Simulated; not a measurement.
Theory: DFT PBE, scalar-relativistic, plane waves, PAW. All cells share a 420 eV cutoff and Γ-centred k meshes spaced at most about 0.3 Å⁻¹ (about 0.25 or finer for metals, 2π included). No spin polarisation.

Temperature and zero-point effects are left out.

Question: Which of these relaxed structures of GePt is the lowest in energy?
A.

```cif
data_structure
_symmetry_space_group_name_H-M 'Fm-3m'
_symmetry_Int_Tables_number 225
_cell_length_a 5.2122
_cell_length_b 5.2122
_cell_length_c 5.2122
_cell_angle_alpha 90.000
_cell_angle_beta 90.000
_cell_angle_gamma 90.000
_cell_volume 141.60
loop_
_atom_site_label
_atom_site_type_symbol
_atom_site_symmetry_multiplicity
_atom_site_Wyckoff_symbol
_atom_site_fract_x
_atom_site_fract_y
_atom_site_fract_z
_atom_site_occupancy
Ge1 Ge 4 a 0.00000 0.00000 0.00000 1
Pt1 Pt 4 b 0.50000 0.00000 0.00000 1
```

B.

```cif
data_structure
_symmetry_space_group_name_H-M 'R-3m:H'
_symmetry_Int_Tables_number 166
_cell_length_a 3.0513
_cell_length_b 3.0513
_cell_length_c 12.0845
_cell_angle_alpha 90.000
_cell_angle_beta 90.000
_cell_angle_gamma 120.000
_cell_volume 97.44
loop_
_atom_site_label
_atom_site_type_symbol
_atom_site_symmetry_multiplicity
_atom_site_Wyckoff_symbol
_atom_site_fract_x
_atom_site_fract_y
_atom_site_fract_z
_atom_site_occupancy
Ge1 Ge 3 a 0.00000 0.00000 0.00000 1
Pt1 Pt 3 b 0.33333 0.66667 0.16667 1
```

Answer: A. The other, B, lies 26 meV/atom higher. Forms: A rock salt type, Fm-3m; B CuPt (L1_1) type, R-3m. Counting Ge atoms around Pt (those within 1.25 times the shortest such distance or 1.15 times the sum of covalent radii): A has Pt 6; B has Pt 6. Both come from invented guesses. The lowest form computed isn't among them: it has the MnP type, space group Pnma (No. 62), 16.9 Å³/atom, is reached from a cell as deposited in COD and lies 266 meV/atom below the best shown.

For metals, differences of a few meV/atom aren't resolved. Spin–orbit coupling, which can matter for Pt, is left out. Cells relaxed within their symmetry can be saddle points. Some structure types and database cells were kept out of the candidates from the start, so a known form may be missing.
